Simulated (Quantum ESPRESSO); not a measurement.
Crystal: K2PtC2.

```xyz
5
Lattice="5.1383 0.0000 0.0000 -2.5692 4.4499 0.0000 0.0000 0.0000 5.1945" Properties=species:S:1:pos:R:3 pbc="T T T"
Pt    0.0000    0.0000    2.5973
K     2.5692    1.4833    1.1520
K     0.0000    2.9666    4.0426
C     0.0000    0.0000    0.6343
C     0.0000    0.0000    4.5602
```

The cell comes from a database or a generator and needn't be the stable form of this composition.

```yaml
Program: Quantum ESPRESSO 7.5
Task: single point
Functional: PBE
Potentials_or_basis: SSSP 1.3 efficiency PBE
Cutoff: 816 eV
Density_cutoff: 6531 eV
k_mesh: 6 × 6 × 5
Occupations: fermi-dirac, width 0.05 eV
Spin: no spin polarisation
```

On this cell: pressure 1.3 GPa; largest force 0.314 eV/Å; band gap on the k mesh 1.58 eV, indirect (least direct gap 1.59 eV).

The same run follows on a disturbed copy (atoms moved at random, drawn with an rms of 0.05 Å):

```
Pt K C
1.0
     5.13834    0.00000    0.00000
    -2.56917    4.44993    0.00000
     0.00000    0.00000    5.19454
Pt K C
1 2 2
Direct
  0.00622 0.99789 0.50563
  0.66731 0.33715 0.22029
  0.33714 0.66478 0.77738
  0.99564 0.99638 0.12720
  0.99031 0.99471 0.88303
```

**Question.** What does the disturbed cell give?

**Answer.** The energy moves by +3.8 meV/atom; pressure 1.3 GPa; largest force 0.480 eV/Å; band gap on the k mesh 1.56 eV, indirect (least direct gap 1.57 eV).

Forces on the atoms (eV/Å):
```
Pt  -0.466 -0.056 -0.102
K    0.032 -0.065  0.023
K   -0.069 -0.012 -0.002
C    0.161  0.054  0.360
C    0.342  0.078 -0.278
```

Stress tensor (GPa, compression positive):
```
0.73 0.09 0.01
0.09 0.82 0.02
0.01 0.02 2.25
```

Caveats: spin-orbit coupling is left out, which moves the levels of the heavy elements; an odd mesh through Γ misses points on the zone boundary, where band edges often lie.

Timing: of two timed runs behind this (PBE single point; inputs of 5 atoms), the shorter took 2.2 min of wall time and the longer 6.4 min, on one thread of Arm Neoverse V2. Launch command of the longer: `OMP_NUM_THREADS=1 pw.x -in pw.in > pw.out`. The hosts were shared, so the times are rough.
